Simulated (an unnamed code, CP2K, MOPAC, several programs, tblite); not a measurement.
Many methods on one cell: Bi2S2O (P4/nmm)

Bi2S2O (P4/nmm) from a database structure, relaxed with r2SCAN+rVV10 in the unnamed code, was computed with several methods. Space group P4/nmm (No. 129), tetragonal; a = 3.949 Å, c = 13.908 Å in the conventional setting, 21.68 Å³ an atom. Bi has 6 S at 2.50–3.34 Å; Bi has 4 O at 2.34 Å and 4 S at 3.10 Å; S has 5 Bi at 2.82–3.34 Å; S has 5 Bi at 2.50–3.10 Å; O has 4 Bi at 2.34 Å. No spin polarisation and no zero-point or thermal motion.

Space group P4/nmm:1 (No. 129). a = 3.949 Å, b = 3.949 Å, c = 13.908 Å, α = 90.00°, β = 90.00°, γ = 90.00°

| atom | site | symmetry | x | y | z |
| --- | --- | --- | --- | --- | --- |
| Bi | 2c | 4mm | 0.0000 | 0.5000 | 0.8670 |
| Bi | 2c | 4mm | 0.5000 | 0.0000 | 0.5898 |
| S | 2c | 4mm | 0.5000 | 0.0000 | 0.8929 |
| S | 2c | 4mm | 0.0000 | 0.5000 | 0.6870 |
| O | 2b | -4m2 | 0.0000 | 0.0000 | 0.5000 |

Gaps and times are for a single point on this cell; volume and bulk modulus come from each method's own relaxation or energy curve at fixed shape, which is too stiff where a cell has free coordinates or axes. Times are rough, from shared hosts (Arm Neoverse N1), and each method has its own mesh and cell size. A dagger marks a closed or tiny gap in a crystal that DFT finds insulating: a failure of the method or a wrong SCF state. A double dagger marks a value from a curve with shape and coordinates held. PM7 (MOPAC), GFN1-xTB (tblite), GFN2-xTB (tblite) treat a cluster of cells at its zone centre, which samples few k points: where these miss a band edge, the gap comes out too large for that reason alone. Gaps from k meshes are read at a limited set of points (mesh, symmetry points, PBE's band edges), so each method's own least gap may be somewhat smaller. xTB and the PM methods were fitted mostly to molecules, and can miss a solid's gap by electronvolts. Minimal bases can be far off for gaps. Curves at held shape can't give the bulk modulus of a layered or molecular crystal, so none is listed. d marks a direct gap, i an indirect one (no mark: not told apart), a dash a value that wasn't computed or didn't pass its checks.

| method | kind | gap (eV) | own volume (Å³/atom) | bulk modulus (GPa) | atoms computed | processor time |
| --- | --- | --- | --- | --- | --- | --- |
| GFN1-xTB (tblite) | tight binding | 2.07 | 19.94‡ | – | 90 | – |
| light PBE (260 eV and a coarse mesh) | light plane-wave | 0.79 d | – | – | 10 | 8 s |
| GFN2-xTB (tblite) | tight binding | 1.98 | 20.12‡ | – | 90 | – |
| PBE/SZV (CP2K) | small basis | overlap 0.20† | 22.75 | – | 10 | – |
| PBE | semilocal | 0.90 d | – | – | 10 | 38 s |
| PBE/DZVP (CP2K) | small basis | 0.88 d | – | – | 10 | – |
| r2SCAN | semilocal | 1.10 d | – | – | 10 | 77 s |
| PM7 (MOPAC) | semi-empirical | 2.96 | – | – | 90 | – |

Against r2SCAN (1.10 eV) and with closed or daggered gaps left aside, the nearest gap at the points sampled is that of PBE (-0.20 eV) and the farthest that of PM7 (MOPAC) (+1.86 eV). r2SCAN is only a yardstick of convenience: semilocal gaps usually lie below measured ones, which GLLB-SC and hybrids aim to mend.

Runs without a result: GLLB-SC (GPAW) (single point, out of time), PBE/DZVP (CP2K) (relaxation, out of time).

Spin-orbit coupling is left out; in compounds of Pb, Bi, Tl or Hg it can lower a gap by up to about 1 eV, split its edges or invert the bands.
